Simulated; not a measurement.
# TiNi (Pm-3m): settings compared

One crystal, TiNi, is run at these levels: PBEsol+D3(BJ), PBEsol+D4, RPBE+D3(BJ), r2SCAN50; tasks: relaxation of cell and atoms, single point.

All numbers are computed with an electronic-structure code; they aren't measurements. Logs are shortened: lines on timing, memory, paths and dates and some standing lists are left out, and cuts for length are marked.

### 1 Starting point

Symmetry: Pm-3m, No. 221, cubic system. The conventional cell has a = 2.988 Å, b = 2.988 Å, c = 2.988 Å, α = 90.00°, β = 90.00°, γ = 90.00°. Ni (site symmetry m-3m) is surrounded by 8 Ti at 2.59 Å. Ti (site symmetry m-3m) is surrounded by 8 Ni at 2.59 Å.

The cell comes from a database or a generator and needn't be the stable form of this composition.

### 2 Relaxation of cell and atoms, PBEsol+D3(BJ), collinear spin, ferromagnetic start

input.yaml

```yaml
crystal:
  lattice:
    - [2.98806613, 0.0, 0.0]
    - [0.0, 2.98806613, 0.0]
    - [0.0, 0.0, 2.98806613]
  atoms:
    - { symbol: Ni, position: [0.0, 0.0, 0.0], spin: 1.0 }
    - { symbol: Ti, position: [0.5, 0.5, 0.5], spin: 1.0 }
hamiltonian:
  xc: pbesol
  pseudopotentials: { kind: paw }
  dispersion: d3bj
magnetization:
  spin_polarized: true
kpoints:
  mp_grid: { grid: [9, 9, 9] }
scf:
  occupations: { method: fermi_dirac, width: 0.05 }
output:
  forces: true
  stress: true
relax:
  f_tol: 0.01
  max_steps: 40
  cell: { stress_tol: 0.05 }
```

Potentials or basis: built-in PAW.

Started as:

```
> dft run input.yaml --threads 2 --pin off --max-ram 5632MiB --backend cpu --events-out ev --progress --plain --runs-dir out
```

Output:

```text
Warning: RAYON_NUM_THREADS=2 ignored (pool sized by the plan → 2); use --threads N
Engine: dft, x86_64-unknown-linux-gnu
Pseudopotentials: kind: paw
Pseudopotential: Ni, paw, valence charge 18, recommended cutoff 420 eV (normal), Ni.paw
Pseudopotential: Ti, paw, valence charge 12, recommended cutoff 420 eV (normal), Ti.paw
Functional definition: PBEsol
  exchange = pbesol_x
  correlation = pbesol_c
Crystal: 2 atoms, lattice volume = 26.679 Å³
Basis set: ecut = 420 eV, 485 PW (Γ), exchange–correlation on 40×40×40 points (8 copies of the dense FFT grid, shifted against one another)
Bands: 20, of which v1, the nominal top of the filled ones, is band 15 counted from 1 (14 counted from 0)
Symmetry: 48 space group operations
Space group: Pm-3m (ITA 221), of the structure as read, at distance tolerance 3.0e-5 Å
Magnetic group: BNS 221.92 (UNI 1594), of the structure as read, at distance tolerance 3.0e-5 Å
k-points: 35 of 729
Non-local potential: Ni, projectors of the file, l = 0: 3, l = 1: 2, l = 2: 3, l = 3: 1
Non-local potential: Ti, projectors of the file, l = 0: 3, l = 1: 2, l = 2: 3, l = 3: 1
PAW form: soft (Blöchl's): semilocal exchange-correlation on the pseudo side does not see the compensation charge
PAW frozen core: Ni, regenerated for the run's functional, and the local potential with it (the file was generated under x = pbe(κ = 0.804, μ = 0.2195149727645171), c = pbe(β = 0.06672455060314922))
PAW frozen core: Ti, regenerated for the run's functional, and the local potential with it (the file was generated under x = pbe(κ = 0.804, μ = 0.2195149727645171), c = pbe(β = 0.06672455060314922))
PAW one-centre angular grid: Ni, 590 points (default); XC on 64 Gauss nodes
PAW one-centre angular grid: Ti, 590 points (default); XC on 64 Gauss nodes
Initial density: superposition of atomic densities (chi_scale 0.1, normalization cell)
Starting moments: Σ|m| = 2 μB on 2 of 2 sites
Initial wavefunctions: pseudopotential atomic-orbital guess
Functional: x = pbesol(κ = 0.804, μ = 0.12345679012345678), c = pbesol(β = 0.046)
SCF iter   1: F=—  HF=-8280.241372 eV  |F-HF|=—  |Δ(HF+E_count)|=         —  Δρ=6.74e-2 (↑6.74e-2 ↓3.26e-2)  dr2=1.55e0  dr2_m=2.51e-1  M=1.317 μB ∫|m|=1.319 μB  β_m=0.30  ethr=3.10e-3  ⟨swp⟩=3.3  Hψ=5238  notcnv=0
Mixer restart at iter 1: flushing history
preconditioner: auto → none  [metal: Δε(μ)=0.006 eV  Ē_g=5.435 eV  σ=0.050 eV  W_gap=0.03  n_scr=6 (ndim 8)  ℏωp=26.9 eV  f_vac=0.000  D(μ)=4.36/eV (n_scr^D=80)  sad-step TF]
SCF iter   2: F=—  HF=-8279.700840 eV  |F-HF|=—  |Δ(HF+E_count)|=   5.41e-1  Δρ=4.17e-2 (↑4.17e-2 ↓3.68e-2)  dr2=8.85e-1  dr2_m=2.26e-1  M=1.130 μB ∫|m|=1.131 μB  β_m=0.42  ethr=3.10e-3  ⟨swp⟩=2.6  Hψ=2654  notcnv=0  defer=4
SCF iter   3: F=—  HF=-8280.152393 eV  |F-HF|=—  |Δ(HF+E_count)|=   4.52e-1  Δρ=3.25e-2 (↑3.25e-2 ↓1.74e-2)  dr2=2.73e-1  dr2_m=8.41e-2  M=1.123 μB ∫|m|=1.125 μB  β_m=0.40  ethr=2.95e-3  ⟨swp⟩=3.0  Hψ=2736  notcnv=0  defer=4
SCF iter   4: F=—  HF=-8280.469075 eV  |F-HF|=—  |Δ(HF+E_count)|=         —  Δρ=5.89e-2 (↑3.77e-2 ↓5.89e-2)  dr2=1.36e-1  dr2_m=5.58e-1  M=0.488 μB ∫|m|=0.491 μB  β_m=0.40  ethr=9.08e-4  ⟨swp⟩=2.3  Hψ=2413  notcnv=0
Mixer restart at iter 4: flushing history
SCF iter   5: F=—  HF=-8280.638272 eV  |F-HF|=—  |Δ(HF+E_count)|=   1.69e-1  Δρ=4.32e-2 (↑4.32e-2 ↓2.42e-2)  dr2=1.21e-1  dr2_m=2.60e-1  M=0.426 μB ∫|m|=0.429 μB  β_m=0.55  ethr=4.52e-4  ⟨swp⟩=2.9  Hψ=2645  notcnv=0
SCF iter   6: F=—  HF=-8280.710846 eV  |F-HF|=—  |Δ(HF+E_count)|=   7.26e-2  Δρ=5.54e-2 (↑1.91e-2 ↓5.54e-2)  dr2=9.69e-1  dr2_m=1.19e-1  M=0.344 μB ∫|m|=0.345 μB  β_m=0.28  ethr=4.04e-4  ⟨swp⟩=2.9  Hψ=3515  notcnv=0  recentre
SCF iter   7: F=—  HF=-8280.664517 eV  |F-HF|=—  |Δ(HF+E_count)|=   4.63e-2  Δρ=1.65e-2 (↑1.65e-2 ↓1.64e-2)  dr2=2.73e-4  dr2_m=6.59e-2  M=0.301 μB ∫|m|=0.302 μB  β_m=0.45  ethr=4.04e-4  ⟨swp⟩=2.8  Hψ=3263  notcnv=0
SCF iter   8: F=—  HF=-8280.679767 eV  |F-HF|=—  |Δ(HF+E_count)|=   1.53e-2  Δρ=2.65e-3 (↑2.50e-3 ↓2.65e-3)  dr2=1.64e-4  dr2_m=1.56e-3  M=0.127 μB ∫|m|=0.128 μB  β_m=0.56  ethr=9.09e-7  ⟨swp⟩=2.4  Hψ=3264  notcnv=0
SCF iter   9: F=—  HF=-8280.679192 eV  |F-HF|=—  |Δ(HF+E_count)|=   5.75e-4  Δρ=1.73e-3 (↑1.73e-3 ↓1.53e-3)  dr2=1.35e-3  dr2_m=2.08e-4  M=0.070 μB ∫|m|=0.070 μB  β_m=0.78  ethr=5.46e-7  ⟨swp⟩=2.5  Hψ=2585  notcnv=0
SCF iter  10: F=—  HF=-8280.680524 eV  |F-HF|=—  |Δ(HF+E_count)|=   1.33e-3  Δρ=9.62e-4 (↑9.62e-4 ↓7.70e-4)  dr2=6.90e-5  dr2_m=1.65e-4  M=0.043 μB ∫|m|=0.043 μB  β_m=0.89  ethr=5.46e-7  ⟨swp⟩=2.0  Hψ=2492  notcnv=0
SCF iter  11: F=—  HF=-8280.680578 eV  |F-HF|=—  |Δ(HF+E_count)|=   5.38e-5  Δρ=4.25e-4 (↑4.25e-4 ↓3.82e-4)  dr2=9.04e-7  dr2_m=3.97e-5  M=0.021 μB ∫|m|=0.021 μB  β_m=0.94  ethr=2.30e-7  ⟨swp⟩=2.5  Hψ=2331  notcnv=0
SCF iter  12: F=—  HF=-8280.680588 eV  |F-HF|=—  |Δ(HF+E_count)|=   9.91e-6  Δρ=1.17e-4 (↑5.46e-5 ↓1.17e-4)  dr2=3.95e-6  dr2_m=6.36e-7  M=0.003 μB ∫|m|=0.003 μB  β_m=0.97  ethr=3.01e-9  ⟨swp⟩=2.9  Hψ=2674  notcnv=0
[... 45 lines left out ...]
iter 1 solved again at ethr=1.21e-9 eV; its pass at ethr=3.10e-3 eV (dr2=3.62e-7 eV) is discarded
SCF iter   1: F=—  HF=-8280.725729 eV  |F-HF|=—  |Δ(HF+E_count)|=         —  Δρ=3.26e-5 (↑3.26e-5 ↓3.26e-5)  dr2=2.33e-7  dr2_m=2.76e-12  M=0.000 μB ∫|m|=0.000 μB  β_m=0.65  ethr=1.21e-9  ⟨swp⟩=4.1  Hψ=10316  notcnv=0
preconditioner: auto → none  [metal: Δε(μ)=0.035 eV  Ē_g=5.098 eV  σ=0.050 eV  W_gap=0.17  n_scr=0 (ndim 8)  ℏωp=27.7 eV  f_vac=0.000  D(μ)=3.45/eV (n_scr^D=56)]
SCF iter   2: F=—  HF=-8280.725728 eV  |F-HF|=—  |Δ(HF+E_count)|=   8.71e-8  Δρ=1.65e-5 (↑1.65e-5 ↓1.64e-5)  dr2=1.35e-7  dr2_m=1.16e-12  M=0.000 μB ∫|m|=0.000 μB  β_m=0.49  ethr=7.75e-10  ⟨swp⟩=2.0  Hψ=2484  notcnv=0
SCF iter   3: F=—  HF=-8280.725728 eV  |F-HF|=—  |Δ(HF+E_count)|=   9.65e-9  Δρ=1.39e-5 (↑1.38e-5 ↓1.39e-5)  dr2=8.92e-8  dr2_m=6.49e-13  M=0.000 μB ∫|m|=0.000 μB  β_m=0.40  ethr=4.51e-10  ⟨swp⟩=2.0  Hψ=2337  notcnv=0
SCF iter   4: F=—  HF=-8280.725728 eV  |F-HF|=—  |Δ(HF+E_count)|=   2.28e-9  Δρ=4.44e-6 (↑4.38e-6 ↓4.44e-6)  dr2=4.23e-9  dr2_m=3.10e-12  M=0.000 μB ∫|m|=0.000 μB  β_m=0.46  ethr=2.97e-10  ⟨swp⟩=2.1  Hψ=1926  notcnv=0
SCF iter   5: F=—  HF=-8280.725728 eV  |F-HF|=—  |Δ(HF+E_count)|=   1.47e-8  Δρ=2.45e-6 (↑2.36e-6 ↓2.45e-6)  dr2=3.55e-9  dr2_m=1.42e-12  M=0.000 μB ∫|m|=0.000 μB  β_m=0.67  ethr=1.41e-11  ⟨swp⟩=2.0  Hψ=1914  notcnv=0
SCF iter   6: F=—  HF=-8280.725728 eV  |F-HF|=—  |Δ(HF+E_count)|=   1.40e-8  Δρ=8.77e-7 (↑8.48e-7 ↓8.77e-7)  dr2=7.58e-10  dr2_m=1.44e-13  M=0.000 μB ∫|m|=0.000 μB  β_m=0.83  ethr=1.18e-11  ⟨swp⟩=2.5  Hψ=2277  notcnv=0
SCF iter   7: F=—  HF=-8280.725728 eV  |F-HF|=—  |Δ(HF+E_count)|=   3.27e-9  Δρ=4.27e-7 (↑3.97e-7 ↓4.27e-7)  dr2=1.46e-10  dr2_m=1.28e-13  M=0.000 μB ∫|m|=0.000 μB  β_m=0.92  ethr=2.53e-12  ⟨swp⟩=2.4  Hψ=2340  notcnv=0
SCF iter   8: F=—  HF=-8280.725728 eV  |F-HF|=—  |Δ(HF+E_count)|=  3.42e-10  Δρ=1.41e-7 (↑1.20e-7 ↓1.41e-7)  dr2=1.27e-11  dr2_m=4.08e-14  M=0.000 μB ∫|m|=0.000 μB  β_m=0.96  ethr=1.00e-12  ⟨swp⟩=2.0  Hψ=1938  notcnv=0
SCF iter   9: F=—  HF=-8280.725728 eV  |F-HF|=—  |Δ(HF+E_count)|=  1.27e-11  Δρ=5.94e-8 (↑4.84e-8 ↓5.94e-8)  dr2=1.99e-12  dr2_m=1.08e-14  M=0.000 μB ∫|m|=0.000 μB  β_m=0.98  ethr=1.00e-12  ⟨swp⟩=1.0  Hψ=1400  notcnv=0
SCF iter  10: F=-8280.725728 eV  HF=-8280.725728 eV  |F-HF|=1.64e-11  |Δ(HF+E_count)|=  7.28e-12  Δρ=1.42e-7 (↑1.41e-7 ↓1.42e-7)  dr2=1.79e-11  dr2_m=1.82e-16  M=0.000 μB ∫|m|=0.000 μB  ethr=1.00e-12  ⟨swp⟩=3.4  Hψ=5299  notcnv=0
the starting moments were not kept: the SCF closed with an absolute magnetisation of 7.6e-8 μB, where they sum to 2 μB in size (2 sites). That is at most 0.1 of that sum. Measured as dr2_m measures the in/out step, that magnetisation stands 2.8e-15 eV from none, at or under the dr2_threshold of 2.0e-11 eV: it is no larger than a step whose dr2_m would equal this threshold.
SCF 4 converged in 10 iterations: F = -8280.725728 eV  dr2 = 1.79e-11
relax step   4: F+E_penalty+E_count = -8280.72572848 eV  Δ(F+E_penalty+E_count) = +3.157e-4 eV  max|allowed force component| = 2.613e-30 eV/Å  Δτ_max = 0.0000 Å  P = +0.023 GPa  Ω = 25.221 Å³  stress off target by 2.28e-2 GPa  SCF on the basis re-selected at this cell (its energy is not comparable with the rows above)  (10 SCF iters)
basis re-selected at this cell: Δ(F+E_penalty+E_count) = +3.157e-4 eV, ΔP = +0.013 GPa vs the last step (what re-selecting the basis moved, of the pressure what is left beyond the Pulay correction that the steps carried, after the strain that the cell walked since its last selection, with what the two solves' SCF thresholds leave and, on support functions, any second-order correction that the steps lacked; it is no measure of the basis error at this ecutwfc). This SCF's stress stands 2.28e-2 GPa from its target on what of the cell is left free (relax.cell.stress_tol is 5.00e-2 GPa) and its largest allowed force component is 2.61e-30 eV/Å (relax.f_tol is 1.00e-2 eV/Å): within both
SCF converged after 10 iterations
Magnetization: 0.0000 μB (15.0000 up, 15.0000 down)
Absolute magnetization: 0.0000 μB (∫|ρ↑−ρ↓|, with the PAW one-centre terms)
Spin contamination: 0.0000 ħ² per cell (⟨S²⟩ above its minimum at these occupations)
Per-site moments (μB) at R_I (Å): [(2.8518502449113186e-8, 1.047636959173726), (3.446719899541778e-8, 1.047636959173726)]
Free energy (F): -8280.725728 eV
Harris-Foulkes:  -8280.725728 eV  (|F-HF|=1.64e-11)
Internal energy: -8280.698265 eV  (E = F + TS)
E sigma→0 (E₀):  -8280.711997 eV
Entropy (-TS):   -0.027463 eV (-13.732 meV/atom)
Fermi energy:    17.500369 eV
--- Per-component energies (eV) ---
  E_band       = -416.241556
  E_kinetic    = 559.370040
  E_local      = -4451.185436  (includes V_loc(G=0)·N_el)
  E_nonlocal   = 642.643636
  E_hartree    = 1878.898963
  E_xc         = -183.344603
  E_vxc        = -233.714167  (∫ρ·V_xc dr)
  E_paw        = -2615.760178  (= ΣΔE_a)
  E_vpaw       = -691.153885  (= ΣTr[D̂ρ^β])
  E_aug_tail   = 0.000605  (compensation charges beyond the density's cutoff)
  E_ewald      = -4110.519050
  E_disp       = -1.138915  (pairwise vdW)
  E_core_change = 0.336673  (= ΣΔE_core)
  E_smearing   = -0.027463  (= −TS)
  E_closure    = -0.000000  (closes the sum)
  Σ components = -8280.725728   (vs F -8280.725728, Δ=0.00e0)
--- Forces (eV/Å), atoms counted from 1 ---
  atom   1  Ni    -0.00000000    -0.00000000    -0.00000000
  atom   2  Ti     0.00000000    -0.00000000     0.00000000
  max |Σ_I F_I| component: 5.29e-30 eV/Å
--- Stress (GPa, compression-positive) ---
        0.022765       0.000000      -0.000000
       -0.000000       0.022765       0.000000
       -0.000000       0.000000       0.022765
  P = ⅓ Tr σ = 0.0228 GPa (0.228 kbar)
--- Relaxed structure (3 steps of the walk, 3 accepted, 1 SCFs on fresh bases) ---
  F+E_penalty+E_count = -8280.72572848 eV   max|allowed force component| = 2.613e-30 eV/Å   (the final SCF, on the basis selected at the relaxed cell)
  cell:  # Å, volume = 25.2214 Å³
    - [2.932622935233705, 3.932106969790606e-34, -9.62964972193618e-35]
    - [3.932106969790606e-34, 2.932622935233705, 0.0]
    - [-1.6049416203226964e-34, 0.0, 2.932622935233705]
  atoms:
    - { symbol: Ni, position: [2.68558584464995e-36, 3.356982305814059e-36, -8.056757533957253e-36] }
    - { symbol: Ti, position: [0.5, 0.5, 0.5] }
```

Wall time 3.8 s (2 threads of Intel Xeon Platinum 8488C (Sapphire Rapids), shared host); peak memory 0.4 GiB.

Results:

* Free energy: -8280.7257 eV
* Relaxed volume: 12.61 Å³/atom
* Relaxed cell: a = 2.933 Å, b = 2.933 Å, c = 2.933 Å, α = 90.00°, β = 90.00°, γ = 90.00°
* Space group after relaxing (to 0.05 Å): Pm-3m (No. 221)
* Energy gained by relaxing: 22.6 meV/atom
* Ionic steps: 4
* Pressure after relaxing: 0.0 GPa
* Net moment: 0.00 μB per cell
* Absolute moment: 0.00 μB per cell

Step by step:
| step | energy change (eV) | largest force (eV/Å) | volume (Å³) |
| --- | --- | --- | --- |
| 1 | 0.0000 | 0.0000 | 26.68 |
| 2 | -0.0454 | 0.0000 | 25.24 |
| 3 | -0.0455 | 0.0000 | 25.22 |
| 4 | -0.0451 | 0.0000 | 25.22 |

Final structure:
```cif
data_structure
_symmetry_space_group_name_H-M 'P 1'
_symmetry_Int_Tables_number 1
_cell_length_a 2.9326
_cell_length_b 2.9326
_cell_length_c 2.9326
_cell_angle_alpha 90.000
_cell_angle_beta 90.000
_cell_angle_gamma 90.000
_cell_volume 25.22
loop_
_atom_site_label
_atom_site_type_symbol
_atom_site_fract_x
_atom_site_fract_y
_atom_site_fract_z
_atom_site_occupancy
Ni1 Ni 0.00000 0.00000 0.00000 1
Ti1 Ti 0.50000 0.50000 0.50000 1
```

Caveat: the plane-wave basis is chosen anew once the cell has moved, so the energies of steps on either side of that aren't comparable; the PAW data sets come from PBE, with cores solved anew for the run's functional, which leaves a small shift of forces and pressure; the starting moments weren't kept.

### 3 Relaxation of cell and atoms, PBEsol+D4, collinear spin, ferromagnetic start

Changes to input.yaml since step 2:

```diff
@@ -11,3 +11,3 @@
   pseudopotentials: { kind: paw }
-  dispersion: d3bj
+  dispersion: d4
 magnetization:
@@ -21,2 +21,6 @@
   stress: true
+  write_density: true
+  write_potential: true
+  elf: true
+  volumetric_format: npy
 relax:
```

Potentials or basis: built-in PAW.

Started as:

```
> dft run input.yaml --threads 2 --pin off --max-ram 5632MiB --backend cpu --events-out ev --progress --plain --runs-dir out
```

Output:

```text
Warning: RAYON_NUM_THREADS=2 ignored (pool sized by the plan → 2); use --threads N
[... 7 set-up lines as earlier in the session ...]
Crystal: 2 atoms, lattice volume = 26.679 Å³
Basis set: ecut = 420 eV, 485 PW (Γ), exchange–correlation on 40×40×40 points (8 copies of the dense FFT grid, shifted against one another)
Bands: 20, of which v1, the nominal top of the filled ones, is band 15 counted from 1 (14 counted from 0)
[... 2 set-up lines as earlier in the session ...]
Magnetic group: BNS 221.92 (UNI 1594), of the structure as read, at distance tolerance 3.0e-5 Å
k-points: 35 of 729
[... 4 set-up lines as earlier in the session ...]
[... 95 lines left out ...]
  E_nonlocal   = 642.768423
  E_hartree    = 1899.640981
  E_xc         = -182.796809
  E_vxc        = -232.983715  (∫ρ·V_xc dr)
  E_paw        = -2615.799944  (= ΣΔE_a)
  E_vpaw       = -691.275904  (= ΣTr[D̂ρ^β])
  E_aug_tail   = 0.000707  (compensation charges beyond the density's cutoff)
  E_ewald      = -4074.677958
  E_disp       = -0.376295  (pairwise vdW)
  E_core_change = 0.336673  (= ΣΔE_core)
  E_smearing   = -0.028324  (= −TS)
  E_closure    = 0.000000  (closes the sum)
  Σ components = -8279.982514   (vs F -8279.982514, Δ=0.00e0)
--- Forces (eV/Å), atoms counted from 1 ---
  atom   1  Ni    -0.00000000     0.00000000    -0.00000000
  atom   2  Ti    -0.00000000    -0.00000000     0.00000000
  max |Σ_I F_I| component: 2.10e-30 eV/Å
--- Stress (GPa, compression-positive) ---
        0.005185      -0.000000      -0.000000
       -0.000000       0.005185      -0.000000
       -0.000000      -0.000000       0.005185
  P = ⅓ Tr σ = 0.0052 GPa (0.052 kbar)
--- Band table (eV; the first three rows and the last of 70) ---
  k-point 0 ↑: bands = ["-86.3794", "-46.9108", "-46.9108", "-46.9108", "-39.8852", "-16.0884", "-16.0884", "-16.0884", "8.9259", "12.8466", "12.8466", "14.8592", "14.8592", "14.8592", "17.4116", "17.4116", "19.6786", "19.6786", "19.6786", "25.7686"]
  k-point 1 ↑: bands = ["-86.3793", "-46.9129", "-46.9106", "-46.9106", "-39.8806", "-16.1288", "-16.0855", "-16.0855", "9.1740", "12.9480", "12.9509", "14.8421", "14.8421", "14.8941", "17.3039", "17.4507", "19.3486", "19.3486", "19.6363", "24.6750"]
  k-point 2 ↑: bands = ["-86.3790", "-46.9183", "-46.9102", "-46.9102", "-39.8690", "-16.2302", "-16.0780", "-16.0780", "9.8860", "13.1968", "13.2335", "14.8035", "14.8035", "14.9854", "16.9999", "17.4604", "18.6580", "18.6580", "19.5259", "22.7520"]
  k-point 34 ↓: bands = ["-86.3767", "-46.9237", "-46.9236", "-46.9236", "-39.7840", "-16.3327", "-16.3323", "-16.3323", "13.8890", "13.9947", "13.9947", "14.5957", "14.6237", "14.6237", "15.7763", "15.7763", "20.0548", "20.0548", "23.4385", "23.9242"]
--- Relaxed structure (3 steps of the walk, 3 accepted, 1 SCFs on fresh bases) ---
  F+E_penalty+E_count = -8279.98251446 eV   max|allowed force component| = 1.052e-30 eV/Å   (the final SCF, on the basis selected at the relaxed cell)
  cell:  # Å, volume = 25.8928 Å³
    - [2.9584184479636564, 3.159728815010309e-34, 3.2098832406453934e-35]
    - [3.159728815010309e-34, 2.9584184479636564, 3.209883240645393e-35]
    - [3.2098832406453934e-35, 3.209883240645393e-35, 2.9584184479636564]
  atoms:
    - { symbol: Ni, position: [-4.296937351442851e-35, 2.987714252175993e-35, 8.056757533958015e-36] }
    - { symbol: Ti, position: [0.5, 0.5, 0.5] }
```

v_z.tsv:

```text
# z_ang	v_es[eV]	v_tot_up[eV]	v_tot_dn[eV]
# format = dft-planar-average/11
# xc	pbesol
# density_cutoff_ev	1680
# datasets	Ni=:simpson_from_first_knot:soft:shift=-1124341	Ti=:simpson_from_first_knot:soft:shift=-797321
# lattice	2.958418448	0.000000000	0.000000000
# lattice	0.000000000	2.958418448	0.000000000
# lattice	0.000000000	0.000000000	2.958418448
# sites	2
# site	28	-0.000000000	0.000000000	0.000000000
# site	22	1.479209224	1.479209224	1.479209224
0.000000	4.470048e0	-8.421597e0	-8.421597e0
0.147921	4.951630e0	-7.836535e0	-7.836535e0
0.295842	6.267266e0	-6.238370e0	-6.238370e0
0.443763	8.073004e0	-4.024926e0	-4.024926e0
0.591684	9.591018e0	-2.169687e0	-2.169687e0
0.739605	1.013529e1	-1.547357e0	-1.547357e0
[... 12 lines left out ...]
2.662577	6.267266e0	-6.238370e0	-6.238370e0
2.810498	4.951630e0	-7.836535e0	-7.836535e0
```

Run time: 4.4 s. Hardware: 2 threads of Intel Xeon Platinum 8488C (Sapphire Rapids), shared host; peak memory 0.4 GiB.

Results:

```yaml
Free_energy: -8279.9825 eV
Relaxed_volume: 12.95 Å³/atom
Relaxed_cell: a = 2.958 Å, b = 2.958 Å, c = 2.958 Å, α = 90.00°, β = 90.00°, γ = 90.00°
Space_group_after_relaxing_to_0.05_Å: Pm-3m (No. 221)
Energy_gained_by_relaxing: 6.3 meV/atom
Ionic_steps: 4
Pressure_after_relaxing: 0.0 GPa
Band_gap_on_the_k_mesh: none (metal or under the smearing width)
Net_moment: 0.00 μB per cell
Absolute_moment: 0.00 μB per cell
```

Step by step:
| step | energy change (eV) | largest force (eV/Å) | volume (Å³) |
| --- | --- | --- | --- |
| 1 | 0.0000 | 0.0000 | 26.68 |
| 2 | -0.0128 | 0.0000 | 25.90 |
| 3 | -0.0128 | 0.0000 | 25.89 |
| 4 | -0.0127 | 0.0000 | 25.89 |

Final structure:
```xyz
2
Lattice="2.9584 0.0000 0.0000 0.0000 2.9584 0.0000 0.0000 0.0000 2.9584" Properties=species:S:1:pos:R:3 pbc="T T T"
Ni    0.0000    0.0000    0.0000
Ti    1.4792    1.4792    1.4792
```

Caveat: the plane-wave basis is chosen anew once the cell has moved, so the energies of steps on either side of that aren't comparable; pairwise dispersion overbinds metals, which lowers pressure and volume; the PAW data sets come from PBE, with cores solved anew for the run's functional, which leaves a small shift of forces and pressure; the starting moments weren't kept.

(Part 1 of 2 ends here.)
